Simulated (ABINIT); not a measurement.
Sn2Ir:

```
CELL_PARAMETERS angstrom
0.00000 3.16900 3.16900
3.16900 0.00000 3.16900
3.16900 3.16900 0.00000
ATOMIC_POSITIONS crystal
Ir 0.00000 0.00000 0.00000
Sn 0.75000 0.75000 0.75000
Sn 0.25000 0.25000 0.25000
```

- Program: ABINIT 10.8.3 (patched build)
- Task: single point
- Functional: PBE
- Potentials or basis: JTH PAW PBE v2.0
- Cutoff: 599 eV
- k mesh: 7 × 7 × 7
- Occupations: fermi-dirac, width 0.05 eV
- Spin: no spin polarisation

On this cell: pressure 5.3 GPa; largest force zero by symmetry; band gap on the k mesh none (metal or under the smearing width).

The same run follows on a disturbed copy (atoms moved at random, drawn with an rms of 0.05 Å):

```
CELL_PARAMETERS angstrom
0.00000 3.16900 3.16900
3.16900 0.00000 3.16900
3.16900 3.16900 0.00000
ATOMIC_POSITIONS crystal
Ir 0.98567 0.01274 0.99549
Sn 0.75928 0.74769 0.73620
Sn 0.24717 0.25754 0.24594
```

Question: What changes?

Answer: The energy (extrapolated to zero smearing) moves by +10.4 meV/atom; pressure 5.5 GPa; largest force 0.590 eV/Å; band gap on the k mesh none (metal or under the smearing width).

Forces in eV/Å, atoms in the order of the input:
```
Ir  -0.413  0.351  0.160
Sn   0.549 -0.199 -0.083
Sn  -0.136 -0.152 -0.078
```

Stress tensor (GPa, compression positive):
```
 5.62 -0.08  0.03
-0.08  5.44 -1.06
 0.03 -1.06  5.48
```

Cost: of two timed runs behind this (PBE single point; inputs of 3 atoms), the shorter took 74 s of wall time and the longer 7.7 min, on one thread of Arm Neoverse V1. Launch command: `abinit run.abi > log 2>&1`. The hosts were shared, so the times are rough.
